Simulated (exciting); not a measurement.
# Ti3Sn (Pm-3m) in exciting: a series of runs, part 2 of 2

exciting sodium. The steps go on from the part before.

**3. Effective masses, LDA-HL+D2**

Input file input.xml:

```xml
<input>
  <title>Ti3Sn</title>
  <structure speciespath="./" tshift="false">
    <crystal scale="7.8554571216">
      <basevect>1.000000000006 0.000000000000 0.000000000000</basevect>
      <basevect>0.000000000000 1.000000000006 0.000000000000</basevect>
      <basevect>0.000000000000 0.000000000000 1.000000000006</basevect>
    </crystal>
    <species speciesfile="Sn.xml" rmt="2.3">
      <atom coord="0.000000000000 0.000000000000 0.000000000000"/>
    </species>
    <species speciesfile="Ti.xml" rmt="2">
      <atom coord="0.000000000000 0.500000000000 0.500000000000"/>
      <atom coord="0.500000000000 0.000000000000 0.500000000000"/>
      <atom coord="0.500000000000 0.500000000000 0.000000000000"/>
    </species>
  </structure>
  <groundstate do="fromscratch" ngridk="7 7 7" rgkmax="8" gmaxvr="14" lmaxapw="10" lmaxmat="10" lmaxvr="8" stype="Fermi Dirac" swidth="0.00036749" nempty="26" ValenceRelativity="iora*" epsengy="1e-05" epspot="1e-05" maxscl="60" outputlevel="high">
    <libxc exchange="XC_LDA_X" correlation="XC_LDA_C_HL"/>
  </groundstate>
  <properties>
    <masstensor vklem="0 0.5 0" ndspem="1" deltaem="0.025"/>
    <DFTD2/>
  </properties>
</input>
```

Potentials or basis: all-electron LAPW+lo, shipped species files, valence relativity iora*.

Started as:

```sh
$ OMP_NUM_THREADS=1 exciting_smp
```

INFO.OUT:

```text
================================================================================
EXCITING SODIUM started
[... 10 lines left out ...]

 Lattice vectors (cartesian) :
      7.8554571216      0.0000000000      0.0000000000
      0.0000000000      7.8554571216      0.0000000000
      0.0000000000      0.0000000000      7.8554571216

 Reciprocal lattice vectors (cartesian) :
      0.7998497363      0.0000000000      0.0000000000
      0.0000000000      0.7998497363      0.0000000000
      0.0000000000      0.0000000000      0.7998497363

 Unit cell volume                           :     484.7461709218
 Brillouin zone volume                      :       0.5117115479

 Species :    1 (Sn)
     parameters loaded from                 :    Sn.xml
     name                                   :    tin
     nuclear charge                         :     -50.00000000
     electronic charge                      :      50.00000000
     atomic mass                            :  216395.09200000
     muffin-tin radius                      :       2.30000000
     # of radial points in muffin-tin       :     400

     atomic positions (lattice) :
       1 :   0.00000000  0.00000000  0.00000000

 Species :    2 (Ti)
     parameters loaded from                 :    Ti.xml
     name                                   :    titanium
     nuclear charge                         :     -22.00000000
     electronic charge                      :      22.00000000
     atomic mass                            :   87256.20311000
     muffin-tin radius                      :       2.00000000
     # of radial points in muffin-tin       :     350

     atomic positions (lattice) :
       1 :   0.00000000  0.50000000  0.50000000
       2 :   0.50000000  0.00000000  0.50000000
       3 :   0.50000000  0.50000000  0.00000000

[... 41 lines left out ...]
     libxc; exchange: Slater exchange; correlation: Hedin & Lundqvist (see libxc for references)

 Smearing scheme                            :    Fermi-Dirac
 Smearing width                             :       0.00036749

 Using multisecant Broyden potential mixing
[... 6 lines left out ...]
* Groundstate module started                                                   *
********************************************************************************
 Output level for this task is set to high

++++++++++++++++++++++++++++++++++++++++++++++++++++++++++++++++++++++++++++++++
[... 5 lines left out ...]
+ SCF iteration number :    1                                                  +
++++++++++++++++++++++++++++++++++++++++++++++++++++++++++++++++++++++++++++++++
 Total energy                               :     -8714.82354084
 _______________________________________________________________
 Fermi energy                               :         0.35033036
 Kinetic energy                             :      9084.27677340
 Coulomb energy                             :    -17518.73114224
 Exchange energy                            :      -270.40501261
 Correlation energy                         :        -9.96415940
 Sum of eigenvalues                         :     -5203.01402935
 Effective potential energy                 :    -14287.29080275
 Coulomb potential energy                   :    -13915.94895657
 xc potential energy                        :      -371.34184618
 Hartree energy                             :      2686.40401795
 Electron-nuclear energy                    :    -19288.75699248
[... 561 lines left out ...]
 RMS change in effective potential (target) :  0.746765E-08  ( 0.100000E-04)
 Absolute change in total energy   (target) :  0.162583E-06  ( 0.100000E-04)
 Charge distance                   (target) :  0.634292E-08  ( 0.100000E-04)

++++++++++++++++++++++++++++++++++++++++++++++++++++++++++++++++++++++++++++++++
| Convergency criteria checked for the last 2 iterations                       +
| Convergence targets achieved. Performing final SCF iteration                 +
++++++++++++++++++++++++++++++++++++++++++++++++++++++++++++++++++++++++++++++++
 Total energy                               :     -8729.60517570
 _______________________________________________________________
 Fermi energy                               :         0.34076159
 Kinetic energy                             :      9075.76933518
 Coulomb energy                             :    -17524.56787828
 Exchange energy                            :      -270.83080624
 Correlation energy                         :        -9.97582636
 Sum of eigenvalues                         :     -5209.16081834
 Effective potential energy                 :    -14284.93015352
 Coulomb potential energy                   :    -13913.00873273
 xc potential energy                        :      -371.92142079
 Hartree energy                             :      2695.18097784
 Electron-nuclear energy                    :    -19303.37068841
 Nuclear-nuclear energy                     :      -916.37816771
 Madelung energy                            :    -10568.06351191
 Core-electron kinetic energy               :         0.00000000

 DOS at Fermi energy (states/Ha/cell)       :       203.11065420

 Electron charges :
     core                                   :        60.00000000
     core leakage                           :         0.00040946
     valence                                :        56.00000000
     interstitial                           :         9.87111078
     charge in muffin-tin spheres :
                  atom     1    Sn          :        47.55320529
                  atom     2    Ti          :        19.52522798
                  atom     3    Ti          :        19.52522798
                  atom     4    Ti          :        19.52522798
     total charge in muffin-tins            :       106.12888922
     total charge                           :       116.00000000

++++++++++++++++++++++++++++++++++++++++++++++++++++++++++++++++++++++++++++++++
[... 9 lines left out ...]
| EXCITING SODIUM stopped                                                      =
================================================================================
```

stdout:

```text
Info(effmass):
 effective mass tensor for each state written to EFFMASS.OUT
 for k-point (lattice)    0.000000000      0.5000000000       0.000000000
```

EFFMASS.OUT:

```text
(effective mass matrices are in Cartesian coordinates)

k-point (lattice coordinates) :
   0.000000000      0.5000000000       0.000000000

k-point (Cartesian coordinates) :
   0.000000000      0.3999248681       0.000000000

State, eigenvalue :      1  -2.760663875

 matrix of eigenvalue derivatives with respect to k :
 -0.7476065633E-05  0.2096269666E-27 -0.1776356839E-12
  0.2096269666E-27 -0.1537648677E-02  0.1421085472E-11
 -0.1776356839E-12  0.1421085472E-11 -0.7476048580E-05
 trace :  -0.1552600791E-02

 effective mass tensor (inverse of derivative matrix) :
  -133760.1954      0.2937298409E-11  0.3178227581E-02
  0.2937298409E-11  -650.3436154     -0.1236206337E-03
  0.3178227581E-02 -0.1236206337E-03  -133760.5005
 trace :   -268171.0395
 eigenvalues :
  -133760.5006      -133760.1954      -650.3436154

State, eigenvalue :      2  -2.760661357
[... 849 lines left out ...]
 matrix of eigenvalue derivatives with respect to k :
   6.298926530     -0.2220446049E-11 -0.5284661597E-11
 -0.2220446049E-11   27.71637792      0.1065814104E-11
 -0.5284661597E-11  0.1065814104E-11   6.298926530
 trace :    40.31423098

 effective mass tensor (inverse of derivative matrix) :
  0.1587572097      0.1271853848E-13  0.1331938268E-12
  0.1271853848E-13  0.3607975049E-01 -0.6104898469E-14
  0.1331938268E-12 -0.6104898469E-14  0.1587572097
 trace :   0.3535941699
 eigenvalues :
  0.3607975049E-01  0.1587572097      0.1587572097
```

Wall time 3.5 min (1 thread of Arm Neoverse V2, shared host); peak memory 0.2 GiB.

Results:

```
Band gap on the k mesh                            : none (metal or under the smearing width)
All electrons inside the program's atomic spheres : Sn 47.55; Ti 19.53 (radii Sn 2.3, Ti 2.0 bohr)
Dispersion energy per atom                        : -0.388 eV
```

Levels at points of the mesh, in eV from the Fermi level:
| k point | band 26 | band 27 | band 28 | band 29 | band 30 | band 31 |
| --- | --- | --- | --- | --- | --- | --- |
| (0.00, 0.00, 0.00) | -1.16 | -1.16 | -0.41 | -0.41 | -0.41 | 1.44 |

Effective masses (electron masses; levels in eV from the Fermi level):
| band | level | masses, principal |
| --- | --- | --- |
| 22 | -5.33 | 0.255, 1.038, 1.038 |
| 23 | -2.08 | -0.351, -0.351, 1.446 |
| 24 | -2.08 | -2.951, -2.951, 1.446 |
| 25 | -1.87 | -0.660, 1.715, 1.715 |
| 26 | -0.73 | -1.475, 4.192, 4.192 |
| 27 | -0.56 | -0.414, 1.412, 1.412 |
| 28 | 0.34 | -0.741, -0.234, -0.234 |
| 29 | 0.34 | -0.741, 8.554, 8.554 |
| 30 | 0.50 | -0.801, 0.279, 0.279 |
| 31 | 0.77 | -1.262, -1.262, 1.063 |

Caveat: the dispersion energy is computed afterwards and isn't part of the total energy; the masses are finite differences along the axes, which mix bands that are degenerate at the k point.
